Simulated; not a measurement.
**ZrO$_{2}$: how the free axis answers a strain**

ZrO$_{2}$, I4_1/amd, a = 4.013 Å, c = 10.696 Å. This isn't the usual stable structure of the compound. The program: r2SCAN, PAW, 500 eV, Γ-centred 6×6×2 mesh on 12 atoms, Gaussian smearing 0.02 eV; no spin polarisation. Series: biaxial strain in the a-b plane, c and atoms relaxed; x is the strain in per cent. y is the change of c in per cent of 10.696 Å.

```
x (%) y (%)
 -4.5   6.31
 -3.0   4.10
 -1.5   1.98
  0.0   0.00
  1.5      ?
  3.0  -3.42
  4.5  -4.85
```

Fit y = c1 x + c2 x² to the other rows, say what c1 measures, and predict the missing y.

Least squares on the rows shown. y = −1.245 x + 0.03640 x². With no stress along c, c1 = −2C13/C33 = -1.245. At x = 1.5 the fit asked for gives -1.79 %. The run gave -1.80 %, so the fit is 0.01 % too high, within the rms miss on the fitted rows (0.03 %).

Timing: 14 of the runs behind this (inputs of 12 atoms) took 34 s to 2.8 min of wall time each (median 2 min), on one thread of Arm Neoverse V1. The hosts were shared with other jobs. The program was a development build.
